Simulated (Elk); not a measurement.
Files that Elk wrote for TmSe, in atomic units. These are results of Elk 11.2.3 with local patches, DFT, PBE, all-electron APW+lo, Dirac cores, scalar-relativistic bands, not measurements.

```
CELL_PARAMETERS angstrom
0.00000 2.82000 2.82000
2.82000 0.00000 2.82000
2.82000 2.82000 0.00000
ATOMIC_POSITIONS crystal
Tm 0.50000 0.50000 0.50000
Se 0.00000 0.00000 0.00000
```

The geometry is COD entry 1538171, unchecked; take it as a test cell.

Numerical set-up: a Γ-centred 9×9×9 k mesh, Fermi–Dirac smearing of 0.0272 eV, R·Kmax = 8 on the mean sphere radius, lmax = 10, spin-polarised from start moments Tm1 up, ending with a cell moment of 1.14 μB; no run of a second program bears this one out, and levels, gaps and moments can depend on Elk's basis and start.

Where the f shell is localised, expect the real compound to differ from this run without U.

LINENGY.OUT

```
Species : 1 (Tm), atom : 1
 APW functions :
  l = 0, energy derivative = 0 :   0.1500000000    
  l = 1, energy derivative = 0 :   0.1500000000    
  l = 2, energy derivative = 0 :   0.1500000000    
  l = 3, energy derivative = 0 :   0.1500000000    
  l = 4, energy derivative = 0 :   0.1500000000    
  l = 5, energy derivative = 0 :   0.1500000000    
  l = 6, energy derivative = 0 :   0.1500000000    
  l = 7, energy derivative = 0 :   0.1500000000    
  l = 8, energy derivative = 0 :   0.1500000000    
  l = 9, energy derivative = 0 :   0.1500000000    
  l = 10, energy derivative = 0 :   0.1500000000    
 local-orbital functions :
  l.o. = 1, l = 0, energy derivative = 0 :   0.1500000000    
  l.o. = 1, l = 0, energy derivative = 1 :   0.1500000000    
  l.o. = 2, l = 1, energy derivative = 0 :   0.1500000000    
  l.o. = 2, l = 1, energy derivative = 1 :   0.1500000000    
  l.o. = 3, l = 2, energy derivative = 0 :   0.1500000000    
  l.o. = 3, l = 2, energy derivative = 1 :   0.1500000000    
  l.o. = 4, l = 3, energy derivative = 0 :   0.1500000000    
  l.o. = 4, l = 3, energy derivative = 1 :   0.1500000000    
  l.o. = 5, l = 3, energy derivative = 0 :   0.1500000000    
  l.o. = 5, l = 3, energy derivative = 0 :   0.2939892339    
  l.o. = 6, l = 0, energy derivative = 0 :   0.1500000000    
  l.o. = 6, l = 0, energy derivative = 0 :   -1.522751655    
  l.o. = 7, l = 1, energy derivative = 0 :   0.1500000000    
  l.o. = 7, l = 1, energy derivative = 0 :  -0.5321124725    
  l.o. = 8, l = 3, energy derivative = 0 :   0.1500000000    
  l.o. = 8, l = 3, energy derivative = 1 :   0.1500000000    
  l.o. = 8, l = 3, energy derivative = 2 :   0.1500000000    
Species : 2 (Se), atom : 1
 APW functions :
  l = 0, energy derivative = 0 :   0.1500000000    
  l = 1, energy derivative = 0 :   0.1500000000    
  l = 2, energy derivative = 0 :   0.1500000000    
  l = 3, energy derivative = 0 :   0.1500000000    
  l = 4, energy derivative = 0 :   0.1500000000    
  l = 5, energy derivative = 0 :   0.1500000000    
  l = 6, energy derivative = 0 :   0.1500000000    
  l = 7, energy derivative = 0 :   0.1500000000    
  l = 8, energy derivative = 0 :   0.1500000000    
  l = 9, energy derivative = 0 :   0.1500000000    
  l = 10, energy derivative = 0 :   0.1500000000    
 local-orbital functions :
  l.o. = 1, l = 0, energy derivative = 0 :   0.1500000000    
  l.o. = 1, l = 0, energy derivative = 1 :   0.1500000000    
  l.o. = 2, l = 1, energy derivative = 0 :   0.1500000000    
  l.o. = 2, l = 1, energy derivative = 1 :   0.1500000000    
  l.o. = 3, l = 2, energy derivative = 0 :   0.1500000000    
  l.o. = 3, l = 2, energy derivative = 1 :   0.1500000000    
  l.o. = 4, l = 2, energy derivative = 0 :   0.1500000000    
  l.o. = 4, l = 2, energy derivative = 0 :   -1.457455772    
  l.o. = 5, l = 0, energy derivative = 0 :   0.1500000000    
  l.o. = 5, l = 0, energy derivative = 0 :   0.1672243457E-01
  l.o. = 6, l = 2, energy derivative = 0 :   0.1500000000    
  l.o. = 6, l = 2, energy derivative = 1 :   0.1500000000    
  l.o. = 6, l = 2, energy derivative = 2 :   0.1500000000
```

EVALCORE.OUT

```
Species :    1 (Tm), atom :    1
 n =  1, l =  0, k =  1 :   -2175.896178    
 n =  2, l =  0, k =  1 :   -366.5669196    
 n =  2, l =  1, k =  1 :   -349.3413955    
 n =  2, l =  1, k =  2 :   -313.3172376    
 n =  3, l =  0, k =  1 :   -82.08908262    
 n =  3, l =  1, k =  1 :   -74.51735348    
 n =  3, l =  1, k =  2 :   -66.91038125    
 n =  3, l =  2, k =  2 :   -54.00849576    
 n =  3, l =  2, k =  3 :   -52.34631171    
 n =  4, l =  0, k =  1 :   -15.85894725    
 n =  4, l =  1, k =  1 :   -12.81448079    
 n =  4, l =  1, k =  2 :   -11.09573382    
 n =  4, l =  2, k =  2 :   -6.090376615    
 n =  4, l =  2, k =  3 :   -5.777350324    
Species :    2 (Se), atom :    1
 n =  1, l =  0, k =  1 :   -458.9070526    
 n =  2, l =  0, k =  1 :   -58.54107399    
 n =  2, l =  1, k =  1 :   -52.46464223    
 n =  2, l =  1, k =  2 :   -50.92997949    
 n =  3, l =  0, k =  1 :   -7.348657232    
 n =  3, l =  1, k =  1 :   -5.271024263    
 n =  3, l =  1, k =  2 :   -5.055273194
```

LSJ.OUT

```
Expectation values are computed only over the muffin-tin
Species : 1 (Tm)
 atom : 1
  L :   0.7716914101E-16 -0.1277889465E-16 -0.1775059185E-14
  S :    0.000000000       0.000000000      0.5969972127    
  J :   0.7716914101E-16 -0.1277889465E-16  0.5969972127    
Species : 2 (Se)
 atom : 1
  L :   0.4216713266E-17 -0.1135380508E-17 -0.8880412004E-15
  S :    0.000000000       0.000000000     -0.1536473914E-02
  J :   0.4216713266E-17 -0.1135380508E-17 -0.1536473914E-02
```

The reference level, the Fermi level, lies at 0.31963 Ha. How far below it, in eV, is the 3d5/2 level of the first atom?

1433.1 eV.

The Elk run behind this (2 atoms in its input) took 4.9 min of wall time on one thread (processor not recorded).
